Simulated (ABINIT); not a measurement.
Crystal: TiPd.

```
Pd Ti
1.0
     3.18000    0.00000    0.00000
     0.00000    3.18000    0.00000
     0.00000    0.00000    3.18000
Pd Ti
1 1
Cartesian
  0.0000 0.0000 0.0000
  1.5900 1.5900 1.5900
```

Program: ABINIT 10.8.3 (patched build). Alike in all runs: potentials or basis JTH PAW PBE v2.0; no spin polarisation; cell as given; smearing fermi-dirac 0.05 eV.

**Question.** Order these runs on this cell by their pressure, lowest first.
A. level RPBE; k mesh 8 × 8 × 8; cutoff (eV) 626; fine-grid cutoff 1224.51 eV
B. level PBEsol; k mesh 10 × 10 × 10; cutoff (eV) 626; fine-grid cutoff 1224.51 eV
C. level r2SCAN; k mesh 10 × 10 × 10; cutoff (eV) 762; fine-grid cutoff 1360.57 eV

**Answer.** B (-6.6 GPa), C (-1.4 GPa), A (3.5 GPa).

Caveats: the PAW data sets were made with another functional, which shifts forces and pressure a little.

Wall times with 2 atoms in the input: PBEsol single point, 2.1 min; RPBE band structure, 2.3 min; r2SCAN single point, 8.7 min. They ran on one thread of Arm Neoverse N1. The times give a sense of scale, and aren't a controlled comparison. The hosts were shared with other jobs.
